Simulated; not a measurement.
# NaLaMgWO₆ — electric field gradients

The cell is a Materials Project structure (computed, not necessarily an observed phase), taken as it stands.

```xyz
20
Lattice="5.6035 0.0000 0.0000 0.0000 5.6035 0.0000 0.0000 0.0000 8.0198" Properties=species:S:1:pos:R:3 pbc="T T T"
Na    0.0000    0.0000    4.0099
Na    2.8018    2.8018    4.0099
La    0.0000    0.0000    0.0000
La    2.8018    2.8018    0.0000
Mg    0.0000    2.8018    2.0467
Mg    2.8018    0.0000    5.9731
W     0.0000    2.8018    5.9592
W     2.8018    0.0000    2.0606
O     1.3642    1.4376    6.1786
O     1.4376    1.3642    1.8412
O     0.0000    2.8018    7.9914
O     1.3642    4.1660    6.1786
O     0.0000    2.8018    4.0895
O     2.8018    0.0000    0.0284
O     1.4376    4.2393    1.8412
O     4.2393    1.4376    6.1786
O     2.8018    0.0000    3.9303
O     4.2393    4.1660    6.1786
O     4.1660    4.2393    1.8412
O     4.1660    1.3642    1.8412
```

Atom numbers follow the list; atoms alike are taken as one site, whose name carries the number of the first.

Computed with an electronic-structure code: DFT, PBEsol, plane waves and PAW, scalar-relativistic, 420 eV cutoff, Γ-centred 4×4×3 k-points, Fermi–Dirac smearing 0.02 eV.

C_Q = eQV_zz/h, which is 24.18 MHz for Q = 1 b and V_zz = 10²¹ V/m²; η = (V_xx − V_yy)/V_zz. Directions are in the Cartesian axes of the cell vectors above, for the atom listed; none is given where the gradient is under 0.02 or η is above 0.95.

| site | first atom | first shell | V_zz (10²¹ V/m²) | η | direction of V_zz (x, y, z) |
| --- | --- | --- | --- | --- | --- |
| Na | 1 | 12 O at 2.80–2.94 Å | 0.15 | 0.00 | 0.00 0.00 1.00 |
| La | 3 | 12 O at 2.71–2.80 Å | 0.79 | 0.00 | 0.00 0.00 1.00 |
| Mg | 5 | 6 O at 2.04–2.08 Å | 0.008 | 0.00 | – |
| W | 7 | 6 O at 1.87–2.03 Å | -2.26 | 0.00 | 0.00 0.00 1.00 |
| O9 | 9 | 1 W at 1.94 Å, 1 Mg at 2.04 Å, angle 168°; also 2 La at 2.71 Å, 2 Na at 2.94 Å | -1.01 | 0.50 | 0.21 -0.21 0.95 |
| O11 | 11 | 1 W at 2.03 Å, 1 Mg at 2.08 Å, angle 180°; also 4 La at 2.80 Å | 0.64 | 0.00 | 0.00 0.00 1.00 |
| O13 | 13 | 1 W at 1.87 Å, 1 Mg at 2.04 Å, angle 180°; also 4 Na at 2.80 Å | -1.06 | 0.00 | 0.00 0.00 1.00 |

An axis of threefold or higher order runs through Na, La, Mg, W, O11 and O13, so V_zz lies along it and η is zero.

At this cell the PBEsol pressure is -8 GPa, so with PBEsol the cell would shrink if it were relaxed. The largest force is 1.1 eV/Å, so the atoms aren't at the calculated equilibrium and relaxing them would move these values. Without spin–orbit coupling the gradients at and beside W can be off by some per cent, at some sites by more.

Hardware: 1 thread of Arm Neoverse V2 (aarch64; 8 cores open to the job, memory cap 2.5 GiB, no GPU), a shared host with a load of 1.3 a core. Wall time 32 s, CPU time 32 s, peak memory 0.75 GiB.
